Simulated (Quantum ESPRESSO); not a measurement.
# HgS (F-43m) in Quantum ESPRESSO: further runs

One crystal, HgS, is run at these levels: rev-vdW-DF2; tasks: single point, equation of state.

Program: Quantum ESPRESSO 7.5. These are calculated values, not measurements. Logs are shortened: lines on timing, memory, paths and dates and some standing lists are left out, and cuts for length are marked.

### Step 1. The crystal as given

It takes space group F-43m (No. 216, cubic). Conventional cell: a = 5.852 Å, b = 5.852 Å, c = 5.852 Å, α = 90.00°, β = 90.00°, γ = 90.00°. Hg (site symmetry -43m) is surrounded by 4 S at 2.53 Å. Around S (site symmetry -43m) lie 4 Hg at 2.53 Å.

Measurements of this composition are mostly on another form, of space group No. 152.

### Step 2. Single point, rev-vdW-DF2, 23.54 Å³/atom

pw.in reads:

```
&CONTROL
  calculation = 'scf'
  prefix = 'pwscf'
  outdir = './tmp'
  pseudo_dir = './pseudo'
  tprnfor = .true.
  tstress = .true.
  disk_io = 'nowf'
/
&SYSTEM
  ibrav = 0
  nat = 2
  ntyp = 2
  ecutwfc = 66
  nbnd = 20
  input_dft = 'vdw-df2-b86r'
  occupations = 'smearing'
  smearing = 'fd'
  degauss = 0.00367493
/
&ELECTRONS
  conv_thr = 4d-10
  electron_maxstep = 120
  mixing_beta = 0.5
/
ATOMIC_SPECIES
Hg   200.5920 Hg.upf
S     32.0600 S.upf
CELL_PARAMETERS angstrom
   0.0000000000    2.8661220162    2.8661220162
   2.8661220162    0.0000000000    2.8661220162
   2.8661220162    2.8661220162    0.0000000000
ATOMIC_POSITIONS crystal
Hg     0.0000000000    0.0000000000    0.0000000000
S      0.7500000000    0.7500000000    0.7500000000
K_POINTS automatic
8 8 8 0 0 0
```

Potentials or basis: PseudoDojo 0.4.1 SR PBE standard.

Command:

```sh
$ OMP_NUM_THREADS=1 pw.x -in pw.in > pw.out
```

pw.out:

```text
This program is part of the open-source Quantum ESPRESSO suite
     for quantum simulation of materials; please cite
         "P. Giannozzi et al., J. Phys.:Condens. Matter 21 395502 (2009);
         "P. Giannozzi et al., J. Phys.:Condens. Matter 29 465901 (2017);
         "P. Giannozzi et al., J. Chem. Phys. 152 154105 (2020);
     in publications or presentations arising from this work. More details at

     IMPORTANT: XC functional enforced from input :
     Exchange-correlation= VDW-DF2-B86R
                           (   1   4  26   0   2   0   0)
     Any further DFT definition will be discarded
     Please, verify this is what you really want

     Message from routine setup:
     using ibrav=0 with symmetry is DISCOURAGED, use correct ibrav instead

     G-vector sticks info
     --------------------
     sticks:   dense  smooth     PW     G-vecs:    dense   smooth      PW
     Sum        1069    1069    313                23049    23049    3719

     Using Slab Decomposition

     bravais-lattice index     =            0
     lattice parameter (alat)  =       7.6596  a.u.
     unit-cell volume          =     317.7683 (a.u.)^3
     number of atoms/cell      =            2
     number of atomic types    =            2
     number of electrons       =        26.00
     number of Kohn-Sham states=           20
     kinetic-energy cutoff     =      66.0000  Ry
     charge density cutoff     =     264.0000  Ry
     scf convergence threshold =      4.0E-10
     mixing beta               =       0.5000
     number of iterations used =            8  plain     mixing
     Exchange-correlation= VDW-DF2-B86R
                           (   1   4  26   0   2   0   0)

     celldm(1)=   7.659643  celldm(2)=   0.000000  celldm(3)=   0.000000
     celldm(4)=   0.000000  celldm(5)=   0.000000  celldm(6)=   0.000000

     crystal axes: (cart. coord. in units of alat)
               a(1) = (   0.000000   0.707107   0.707107 )
               a(2) = (   0.707107   0.000000   0.707107 )
               a(3) = (   0.707107   0.707107   0.000000 )

     reciprocal axes: (cart. coord. in units 2 pi/alat)
               b(1) = ( -0.707107  0.707107  0.707107 )
               b(2) = (  0.707107 -0.707107  0.707107 )
               b(3) = (  0.707107  0.707107 -0.707107 )

     PseudoPot. # 1 for Hg read from file:
     Hg.upf
     Pseudo is Norm-conserving + core correction, Zval = 20.0
     Generated using ONCVPSP code by D. R. Hamann
     Using radial grid of 1262 points,  7 beta functions with:
                l(1) =   0
                l(2) =   0
                l(3) =   1
                l(4) =   1
                l(5) =   2
                l(6) =   2
                l(7) =   3

     PseudoPot. # 2 for S  read from file:
     S.upf
     Pseudo is Norm-conserving + core correction, Zval =  6.0
     Generated using ONCVPSP code by D. R. Hamann
     Using radial grid of 1146 points,  6 beta functions with:
                l(1) =   0
                l(2) =   0
                l(3) =   1
                l(4) =   1
                l(5) =   2
                l(6) =   2

     atomic species   valence    mass     pseudopotential
     Hg               20.00   200.59200     Hg( 1.00)
     S                 6.00    32.06000     S ( 1.00)

     24 Sym. Ops. (no inversion) found

   Cartesian axes

     site n.     atom                  positions (alat units)
         1        Hg     tau(   1) = (   0.0000000   0.0000000   0.0000000  )
         2        S      tau(   2) = (   1.0606602   1.0606602   1.0606602  )

     number of k points=    29  Fermi-Dirac smearing, width (Ry)=  0.0037
                       cart. coord. in units 2pi/alat
        k(    1) = (   0.0000000   0.0000000   0.0000000), wk =   0.0039062
        k(    2) = (   0.0883883   0.0883883  -0.0883883), wk =   0.0312500
        k(    3) = (   0.1767767   0.1767767  -0.1767767), wk =   0.0312500
        k(    4) = (   0.2651650   0.2651650  -0.2651650), wk =   0.0312500
        k(    5) = (  -0.3535534  -0.3535534   0.3535534), wk =   0.0156250
        k(    6) = (   0.1767767   0.0000000   0.0000000), wk =   0.0234375
[... 21 lines left out ...]
        k(   28) = (  -0.7071068   0.1767767  -0.0000000), wk =   0.0468750
        k(   29) = (  -0.7071068   0.3535534   0.0000000), wk =   0.0234375

     Dense  grid:    23049 G-vectors     FFT dimensions: (  40,  40,  40)

     Initial potential from superposition of free atoms

     starting charge      25.9999, renormalised to      26.0000

     %%%%%%%%%%%%%%%%%%%%%%%%%%%%%%%%%%%%%%%%%%%%%%%%%%%%%%%%%%%%%%%%%%%%%%%%
     %                                                                      %
     % You are using vdW-DF, which was implemented by the Thonhauser group. %
     % Please cite the following two papers that made this development      %
     % possible and the two reviews that describe the various versions:     %
     %                                                                      %
     %   T. Thonhauser et al., PRL 115, 136402 (2015).                      %
     %   T. Thonhauser et al., PRB 76, 125112 (2007).                       %
     %   K. Berland et al., Rep. Prog. Phys. 78, 066501 (2015).             %
     %   D.C. Langreth et al., J. Phys.: Condens. Matter 21, 084203 (2009). %
     %                                                                      %
     % If you are calculating stress with vdW-DF, please also cite:         %
     %                                                                      %
     %   R. Sabatini et al., J. Phys.: Condens. Matter 24, 424209 (2012).   %
     %                                                                      %
     %%%%%%%%%%%%%%%%%%%%%%%%%%%%%%%%%%%%%%%%%%%%%%%%%%%%%%%%%%%%%%%%%%%%%%%%

     %%%%%%%%%%%%%%%%%%%%%%%%%%%%%%%%%%%%%%%%%%%%%%%%%%%%%%%%%%%%%%%%%%%%%%%%
     %                                                                      %
     %  vdW-DF NEWS:                                                        %
     %                                                                      %
     %  * vdW-DF3 is now available. DOI: 10.1021/acs.jctc.0c00471           %
     %    use with input_dft = 'vdW-DF3-opt1' or 'vdW-DF3-opt2'             %
     %                                                                      %
     %  * Unscreened and range-separated hybrid vdW-DF-cx functionals       %
     %    DOI: 10.1063/1.4986522 and 10.1088/1361-648X/ac2ad2               %
     %    use with input_dft = 'vdW-DF-cx0'    and 'vdW-DF-ahcx'            %
     %  * Unscreened and range-separated hybrid vdW-DF2-b86r functionals    %
     %    DOI: 10.1063/1.4986522 and DOI: 10.1103/PhysRevX.12.041003        %
     %    use with input_dft = 'vdW-DF2-br0' and 'vdW-DF2-ahbr'             %
     %                                                                      %
     %%%%%%%%%%%%%%%%%%%%%%%%%%%%%%%%%%%%%%%%%%%%%%%%%%%%%%%%%%%%%%%%%%%%%%%%

     Starting wfcs are   14 randomized atomic wfcs +    6 random wfcs

     Self-consistent Calculation

     iteration #  1     ecut=    66.00 Ry     beta= 0.50
     Davidson diagonalization with overlap
     ethr =  1.00E-02,  avg # of iterations =  5.9

     Threshold (ethr) on eigenvalues was too large:
     Diagonalizing with lowered threshold

     Davidson diagonalization with overlap
     ethr =  3.98E-04,  avg # of iterations =  2.5

     total energy              =    -355.26640922 Ry
     estimated scf accuracy    <       0.10367456 Ry

     iteration #  2     ecut=    66.00 Ry     beta= 0.50
     Davidson diagonalization with overlap
     ethr =  3.99E-04,  avg # of iterations =  2.0

     total energy              =    -355.29733482 Ry
     estimated scf accuracy    <       0.01410091 Ry

     iteration #  3     ecut=    66.00 Ry     beta= 0.50
     Davidson diagonalization with overlap
     ethr =  5.42E-05,  avg # of iterations =  2.8

     total energy              =    -355.29977304 Ry
     estimated scf accuracy    <       0.00076868 Ry
[... 26 lines left out ...]
     total energy              =    -355.29982692 Ry
     estimated scf accuracy    <       0.00000001 Ry

     iteration #  8     ecut=    66.00 Ry     beta= 0.50
     Davidson diagonalization with overlap
     ethr =  5.51E-11,  avg # of iterations =  2.0

     total energy              =    -355.29982692 Ry
     estimated scf accuracy    <          1.6E-09 Ry

     iteration #  9     ecut=    66.00 Ry     beta= 0.50
     Davidson diagonalization with overlap
     ethr =  6.06E-12,  avg # of iterations =  2.0

     End of self-consistent calculation

          k = 0.0000 0.0000 0.0000 (  2891 PWs)   bands (ev):

  -105.2296 -53.6883 -53.6883 -53.6883  -4.4902   1.7315   1.7315   1.7315
     2.7587   2.7587   8.8032   9.3025   9.3025   9.3025  15.1463  15.1463
    15.1463  19.2923  20.8097  20.8097

          k = 0.0884 0.0884-0.0884 (  2836 PWs)   bands (ev):

  -105.2296 -53.6885 -53.6883 -53.6883  -4.4026   1.7527   1.7732   1.7732
     2.7551   2.7551   7.7351   9.1306   9.1306  10.0735  14.7460  15.3702
    15.3702  20.1521  20.1521  20.2166

          k = 0.1768 0.1768-0.1768 (  2872 PWs)   bands (ev):

  -105.2296 -53.6889 -53.6884 -53.6884  -4.1846   1.8650   1.8650   1.8987
     2.7649   2.7649   6.1833   8.7356   8.7356  10.6635  14.7556  15.7729
    15.7729  19.8235  19.8235  19.8624
[... 91 lines left out ...]
          k =-0.0884-0.6187 0.6187 (  2883 PWs)   bands (ev):

  -105.2296 -53.6895 -53.6888 -53.6888  -3.6838   1.8771   2.3748   2.4003
     2.9148   3.1619   4.2880   6.5420   6.9012  12.5500  13.0071  17.3373
    18.5709  19.2867  21.0603  22.3912

          k = 0.0000-0.5303 0.5303 (  2882 PWs)   bands (ev):

  -105.2296 -53.6893 -53.6890 -53.6887  -3.6712   1.9790   2.3146   2.5211
     2.8486   3.4678   3.8274   6.0767   7.1837  12.6300  13.8988  17.3296
    17.7805  18.5735  20.9473  22.7316

          k =-0.7071 0.0000 0.0000 (  2874 PWs)   bands (ev):

  -105.2296 -53.6895 -53.6888 -53.6888  -3.6514   1.8233   2.4482   2.4482
     2.9461   3.2405   4.1008   6.6792   6.6792  12.4925  12.5267  17.7698
    19.7569  19.7569  20.4413  22.1236

          k = 0.3536 0.1768 0.0000 (  2865 PWs)   bands (ev):

  -105.2296 -53.6890 -53.6886 -53.6885  -4.0190   1.8370   2.0079   2.0773
     2.7063   2.8542   5.8140   7.4361   8.2565  11.8615  13.9294  15.7491
    16.7258  18.6887  20.8417  22.4241

          k =-0.2652-0.4419 0.6187 (  2876 PWs)   bands (ev):

  -105.2296 -53.6893 -53.6888 -53.6886  -3.8357   1.9825   2.0698   2.3721
     2.8048   2.9133   4.6624   6.8729   7.8517  12.2543  14.5814  15.4632
    17.1451  19.3098  21.4248  21.9269

          k =-0.1768-0.3536 0.5303 (  2892 PWs)   bands (ev):
[... 11 lines left out ...]
          k =-0.0884-0.4419 0.6187 (  2878 PWs)   bands (ev):

  -105.2296 -53.6893 -53.6890 -53.6887  -3.6845   2.0309   2.2404   2.5361
     2.7958   3.3630   3.9898   6.2180   7.0540  12.9054  14.1210  16.2024
    17.7198  19.2754  21.4288  22.1083

          k = 0.0000-0.3536 0.5303 (  2870 PWs)   bands (ev):

  -105.2296 -53.6893 -53.6890 -53.6887  -3.7160   2.0594   2.1626   2.6155
     2.7439   3.1480   4.2029   6.1507   7.3765  12.8549  14.5816  15.5948
    17.7704  19.0827  20.7878  22.7124

          k =-0.7071 0.1768-0.0000 (  2886 PWs)   bands (ev):

  -105.2296 -53.6894 -53.6889 -53.6888  -3.6525   1.9435   2.3524   2.4720
     2.8751   3.4572   3.9244   6.3886   6.7017  12.8671  13.2155  17.3769
    17.7746  19.9744  21.4729  22.0571

          k =-0.7071 0.3536 0.0000 (  2872 PWs)   bands (ev):

  -105.2296 -53.6893 -53.6891 -53.6888  -3.6536   2.0908   2.2812   2.5813
     2.6885   3.6722   3.7579   6.0939   6.7204  13.2556  14.4542  16.0069
    16.9631  20.1956  21.9259  22.1520

     the Fermi energy is     9.3537 ev

!    total energy              =    -355.29982692 Ry
     estimated scf accuracy    <          3.0E-11 Ry
     smearing contrib. (-TS)   =      -0.00004180 Ry
     internal energy E=F+TS    =    -355.29978512 Ry

     The total energy is F=E-TS. E is the sum of the following terms:
     one-electron contribution =    -194.47122112 Ry
     hartree contribution      =     103.05529412 Ry
     xc contribution           =     -61.57686214 Ry
     ewald contribution        =    -202.30699598 Ry

     convergence has been achieved in   9 iterations

     Forces acting on atoms (cartesian axes, Ry/au):

     atom    1 type  1   force =     0.00000000    0.00000000    0.00000000
     atom    2 type  2   force =    -0.00000000    0.00000000    0.00000000

     Total force =     0.000000     Total SCF correction =     0.000000

     Computing stress (Cartesian axis) and pressure

          total   stress  (Ry/bohr**3)                   (kbar)     P=       78.87
   0.00053614   0.00000000   0.00000000           78.87        0.00        0.00
   0.00000000   0.00053614  -0.00000000            0.00       78.87       -0.00
   0.00000000  -0.00000000   0.00053614            0.00       -0.00       78.87

=------------------------------------------------------------------------------=
   JOB DONE.
=------------------------------------------------------------------------------=
```

Run time: 87 s. Hardware: 1 thread of Arm Neoverse V1, shared host; peak memory 0.11 GiB.

What came out:

| Property | Result |
| --- | --- |
| Free energy | -4834.1004 eV |
| Pressure | 7.9 GPa |
| Band gap on the k mesh | none (metal or under the smearing width) |

Caveat: the potentials were made for another functional, which shifts forces and pressure.

### Step 3. Single point, rev-vdW-DF2, 24.05 Å³/atom

pw.in: that of step 2 with these lines changed.

```diff
@@ -29,5 +29,5 @@
 CELL_PARAMETERS angstrom
-   0.0000000000    2.8661220162    2.8661220162
-   2.8661220162    0.0000000000    2.8661220162
-   2.8661220162    2.8661220162    0.0000000000
+   0.0000000000    2.8863066391    2.8863066391
+   2.8863066391    0.0000000000    2.8863066391
+   2.8863066391    2.8863066391    0.0000000000
 ATOMIC_POSITIONS crystal
```

Potentials or basis: PseudoDojo 0.4.1 SR PBE standard.

Command:

```sh
$ OMP_NUM_THREADS=1 pw.x -in pw.in > pw.out
```

Run time: 87 s. Hardware: 1 thread of Arm Neoverse V1, shared host; peak memory 0.11 GiB.

The run converged. Its results:

```
Free energy            : -4834.1441 eV
Pressure               : 6.1 GPa
Band gap on the k mesh : none (metal or under the smearing width)
```

Caveat: the potentials were made for another functional, which shifts forces and pressure.

### Step 4. Single point, rev-vdW-DF2, 24.55 Å³/atom

pw.in: that of step 3 with these lines changed.

```diff
@@ -29,5 +29,5 @@
 CELL_PARAMETERS angstrom
-   0.0000000000    2.8863066391    2.8863066391
-   2.8863066391    0.0000000000    2.8863066391
-   2.8863066391    2.8863066391    0.0000000000
+   0.0000000000    2.9062128311    2.9062128311
+   2.9062128311    0.0000000000    2.9062128311
+   2.9062128311    2.9062128311    0.0000000000
 ATOMIC_POSITIONS crystal
```

Command:

```sh
$ OMP_NUM_THREADS=1 pw.x -in pw.in > pw.out
```

It took 99 s on 1 thread of Arm Neoverse V1, shared host; peak memory 0.13 GiB.

Results (log left out):

- Free energy: -4834.1769 eV
- Pressure: 4.4 GPa
- Band gap on the k mesh: none (metal or under the smearing width)

Caveat: the potentials were made for another functional, which shifts forces and pressure.

### Step 5. Single point, rev-vdW-DF2, 25.05 Å³/atom

pw.in: that of step 4 with these lines changed.

```diff
@@ -29,5 +29,5 @@
 CELL_PARAMETERS angstrom
-   0.0000000000    2.9062128311    2.9062128311
-   2.9062128311    0.0000000000    2.9062128311
-   2.9062128311    2.9062128311    0.0000000000
+   0.0000000000    2.9258500000    2.9258500000
+   2.9258500000    0.0000000000    2.9258500000
+   2.9258500000    2.9258500000    0.0000000000
 ATOMIC_POSITIONS crystal
```

Command:

```sh
$ OMP_NUM_THREADS=1 pw.x -in pw.in > pw.out
```

Run time: 99 s. Hardware: 1 thread of Arm Neoverse V1, shared host; peak memory 0.13 GiB.

The run converged. Its results:

```
Free energy            : -4834.2002 eV
Pressure               : 3.0 GPa
Band gap on the k mesh : none (metal or under the smearing width)
```

Caveat: the potentials were made for another functional, which shifts forces and pressure.

### Step 6. Single point, rev-vdW-DF2, 25.55 Å³/atom

pw.in: that of step 5 with these lines changed.

```diff
@@ -29,5 +29,5 @@
 CELL_PARAMETERS angstrom
-   0.0000000000    2.9258500000    2.9258500000
-   2.9258500000    0.0000000000    2.9258500000
-   2.9258500000    2.9258500000    0.0000000000
+   0.0000000000    2.9452270548    2.9452270548
+   2.9452270548    0.0000000000    2.9452270548
+   2.9452270548    2.9452270548    0.0000000000
 ATOMIC_POSITIONS crystal
```

Potentials or basis: PseudoDojo 0.4.1 SR PBE standard.

Command:

```sh
$ OMP_NUM_THREADS=1 pw.x -in pw.in > pw.out
```

It took 1.7 min on 1 thread of Arm Neoverse V1, shared host; peak memory 0.13 GiB.

It converged, with:

- Free energy: -4834.2149 eV
- Pressure: 1.7 GPa
- Band gap on the k mesh: none (metal or under the smearing width)

Caveat: the potentials were made for another functional, which shifts forces and pressure.

### Step 7. Single point, rev-vdW-DF2, 26.05 Å³/atom

pw.in: that of step 6 with these lines changed.

```diff
@@ -29,5 +29,5 @@
 CELL_PARAMETERS angstrom
-   0.0000000000    2.9452270548    2.9452270548
-   2.9452270548    0.0000000000    2.9452270548
-   2.9452270548    2.9452270548    0.0000000000
+   0.0000000000    2.9643524417    2.9643524417
+   2.9643524417    0.0000000000    2.9643524417
+   2.9643524417    2.9643524417    0.0000000000
 ATOMIC_POSITIONS crystal
```

Command:

```sh
$ OMP_NUM_THREADS=1 pw.x -in pw.in > pw.out
```

Run time: 1.7 min. Hardware: 1 thread of Arm Neoverse V1, shared host; peak memory 0.13 GiB.

It converged, with:

```
Free energy            : -4834.2219 eV
Pressure               : 0.5 GPa
Band gap on the k mesh : none (metal or under the smearing width)
```

Caveat: the potentials were made for another functional, which shifts forces and pressure.

### Step 8. Single point, rev-vdW-DF2, 26.55 Å³/atom

pw.in: that of step 7 with these lines changed.

```diff
@@ -29,5 +29,5 @@
 CELL_PARAMETERS angstrom
-   0.0000000000    2.9643524417    2.9643524417
-   2.9643524417    0.0000000000    2.9643524417
-   2.9643524417    2.9643524417    0.0000000000
+   0.0000000000    2.9832341765    2.9832341765
+   2.9832341765    0.0000000000    2.9832341765
+   2.9832341765    2.9832341765    0.0000000000
 ATOMIC_POSITIONS crystal
```

Command:

```sh
$ OMP_NUM_THREADS=1 pw.x -in pw.in > pw.out
```

Wall time 1.7 min (1 thread of Arm Neoverse V1, shared host); peak memory 0.14 GiB.

The run converged. Its results:

- Free energy: -4834.2221 eV
- Pressure: -0.5 GPa
- Band gap on the k mesh: none (metal or under the smearing width)

Caveat: the potentials were made for another functional, which shifts forces and pressure.

### Step 9. Equation of state, rev-vdW-DF2

Potentials or basis: PseudoDojo 0.4.1 SR PBE standard.

This step only gathers the single runs of the series.

What came out:

- Equilibrium volume: 26.31 Å³/atom
- Bulk modulus: 54 GPa
- Pressure derivative of the bulk modulus: 4.9

Energy against volume, from the lowest point:
| volume (Å³/atom) | energy (meV/atom) |
| --- | --- |
| 23.544 | 60.83 |
| 24.045 | 39.01 |
| 24.546 | 22.57 |
| 25.047 | 10.94 |
| 25.548 | 3.59 |
| 26.049 | 0.09 |
| 26.550 | 0.00 |

Caveat: the potentials were made for another functional, which shifts forces and pressure. Zero-point motion and thermal expansion aren't in these numbers.
